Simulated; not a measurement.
Relaxation of KZnBi

Method: DFT PBE, scalar-relativistic, plane waves, PAW. Run with 420 eV cutoff, 12×12×8 k-mesh, Gaussian smearing of 0.10 eV, no spin polarisation.

What was changed in KZnAs: As → Bi on all its sites, cell and atoms relaxed.

Spin–orbit coupling is left out, which can shift energies with elements as heavy as these.

Input:

```yaml
crystal:
  lattice:
    - [4.4436961221, 0.0, 0.0]
    - [-2.2218480611, 3.8483537285, 0.0]
    - [0.0, 0.0, 5.4935461446]
  atoms:
    - { symbol: K, position: [0.0, 0.0, 0.0] }
    - { symbol: Zn, position: [0.3333333333, 0.6666666667, 0.5] }
    - { symbol: Bi, position: [0.6666666667, 0.3333333333, 0.5] }
basis:
  ecutwfc: 420
kpoints:
  mp_grid: { grid: [12, 12, 8] }
hamiltonian:
  xc: pbe
scf:
  occupations: { method: gaussian, width: 0.1 }
output:
  forces: true
  stress: true
  eigenvalues: true
relax:
  adjacent_minimum: "off"
  f_tol: 0.01
  max_steps: 60
  cell: { stress_tol: 0.1 }
```

F is the free energy. Steps run on the plane waves of an earlier cell, but the last one, and at times one on the way, on a freshly chosen basis, so a repeated geometry can differ a little in energy.

Steps:

| step | F − F(1) (eV) | largest force component (eV/Å) | V (Å³/atom) | P (GPa) |
| --- | --- | --- | --- | --- |
| 1 | 0.0000 | 0.000 | 31.315 | 5.00 |
| 2 | -0.2234 | 0.000 | 34.096 | 1.00 |
| 3 | -0.2337 | 0.000 | 34.935 | 0.30 |
| 4 | -0.2349 | 0.000 | 35.392 | 0.03 |
| 5 | -0.2368 | 0.000 | 35.392 | 0.03 |

Relaxed structure:

```yaml
crystal:
  lattice:
    - [4.72014, 0.00000, 0.00000]
    - [-2.36007, 4.08776, 0.00000]
    - [0.00000, 0.00000, 5.50283]
  atoms:
    - { symbol: K, position: [0.00000, 0.00000, 0.00000] }
    - { symbol: Zn, position: [0.33333, 0.66667, 0.50000] }
    - { symbol: Bi, position: [0.66667, 0.33333, 0.50000] }
```

Symmetry: P-6m2, No. 187, hexagonal system. Conventional cell: a = 4.720 Å, b = 4.720 Å, c = 5.503 Å, α = 90.00°, β = 90.00°, γ = 120.00°. K (site symmetry -6m2) has 6 Zn at 3.87 Å and 6 Bi at 3.87 Å as nearest neighbours. Around Zn (site symmetry -6m2) lie 3 Bi at 2.73 Å. Bi (site symmetry -6m2) is surrounded by 3 Zn at 2.73 Å.

The run converged. The run took roughly 4 core-minutes.